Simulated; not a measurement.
# Cs2SO4: field gradients at two levels of theory

Cell: a Materials Project structure (computed, not necessarily an observed phase), taken as it stands.

```cif
data_Cs2SO4
_symmetry_space_group_name_H-M 'Pnma'
_symmetry_Int_Tables_number 62
_cell_length_a 8.2540
_cell_length_b 6.2504
_cell_length_c 10.9433
_cell_angle_alpha 90.000
_cell_angle_beta 90.000
_cell_angle_gamma 90.000
loop_
_atom_site_label
_atom_site_type_symbol
_atom_site_symmetry_multiplicity
_atom_site_Wyckoff_symbol
_atom_site_fract_x
_atom_site_fract_y
_atom_site_fract_z
Cs1 Cs 4 c 0.3253 0.7500 0.5908
Cs5 Cs 4 c 0.9891 0.2500 0.6987
S S 4 c 0.7582 0.7500 0.5835
O13 O 4 c 0.9372 0.7500 0.5872
O17 O 4 c 0.7003 0.7500 0.4549
O21 O 8 d 0.6952 0.9436 0.6460
```

One atom of each set is listed.

First run. Method: Kohn–Sham DFT, PBE, plane waves and PAW, scalar-relativistic, 420 eV cutoff, Γ-centred 3×4×2 k-points, Fermi–Dirac smearing 0.02 eV.

| site | V_zz (10²¹ V/m²) | η |
| --- | --- | --- |
| Cs1 | 3.48 | 0.07 |
| Cs5 | -0.66 | 0.60 |
| S | -0.40 | 0.41 |
| O13 | 12.54 | 0.02 |
| O17 | 12.63 | 0.00 |
| O21 | 12.54 | 0.02 |

Second run. The same atoms and settings, except that the functional is r2SCAN and the cutoff is 500 eV.

(1) Given the first result, estimate the second.

Results:

(1) 

```tsv
site	V_zz	η	change of V_zz
Cs1	3.63	0.10	+0.15
Cs5	-0.74	0.69	-0.08
S	-0.41	0.40	-0.01
O13	12.95	0.02	+0.41
O17	13.11	0.00	+0.48
O21	13.00	0.02	+0.46
```

The largest change of V_zz is on O17, from 12.63 to 13.11. In per cent, |V_zz| changes by +4 to +13 on Cs, +3 to +4 on O (all sites that start above 0.5).

Without spin–orbit coupling (the program notes it for Cs) the gradients can shift by some per cent, and by up to a factor of two, as the program warns.
For the first run: The largest force is 0.9 eV/Å, so the atoms aren't at the calculated equilibrium and relaxing them would move these values.

Cost: of two timed runs behind this (inputs of 28 atoms), the shorter took 1.7 min of wall time and the longer 3.1 min, on one thread of Arm Neoverse V1. Launch command: `dft run input.yaml --threads 1 --pin off --max-ram 2560MiB --backend cpu --events-out ev --progress --plain --runs-dir out`. The hosts were shared, and the program was a development build.
